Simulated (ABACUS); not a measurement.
The system is SnAs.

```
CELL_PARAMETERS angstrom
0.00000 2.84050 2.84050
2.84050 0.00000 2.84050
2.84050 2.84050 0.00000
ATOMIC_POSITIONS crystal
Sn 0.00000 0.00000 0.00000
As 0.50000 0.50000 0.50000
```

* Program: ABACUS 3.10.1
* Task: single point
* Functional: PBE
* Potentials or basis: PseudoDojo NC SR 0.4.1 PBE standard
* Cutoff: 1361 eV
* Density cutoff: 5442 eV
* Basis: DZP LCAO (the cutoffs set its grid)
* k mesh: 8 × 8 × 8
* Occupations: fermi-dirac, width 0.05 eV
* Spin: no spin polarisation

On this cell: pressure 6.0 GPa; largest force zero by symmetry; band gap on the k mesh none (metal or under the smearing width).

The same run follows on a disturbed copy (atoms moved at random, drawn with an rms of 0.05 Å):

```
Sn As
1.0
     0.00000    2.84050    2.84050
     2.84050    0.00000    2.84050
     2.84050    2.84050    0.00000
Sn As
1 1
Direct
  0.01115 0.00113 0.99703
  0.50723 0.49538 0.49176
```

Task: What changes?

Result: The energy (extrapolated to zero smearing) moves by +1.4 meV/atom; pressure 6.1 GPa; largest force 0.116 eV/Å; band gap on the k mesh none (metal or under the smearing width).

Forces on the atoms (eV/Å):
```
Sn  -0.074 -0.062 -0.065
As   0.074  0.062  0.065
```

Caveats: the atomic orbitals were generated for these runs and aren't a published set; the basis of atomic orbitals isn't converged, which shifts pressures, moduli and gaps.

Of two timed runs behind this (PBE single point; inputs of 2 atoms), the shorter took 5 s of wall time and the longer 7.7 s, on 4 MPI ranks of AMD EPYC 7B13 (Zen 3). Launch command: `OMP_NUM_THREADS=1 mpirun -np 4 abacus > log`. The hosts were shared with other jobs, which can slow a run.
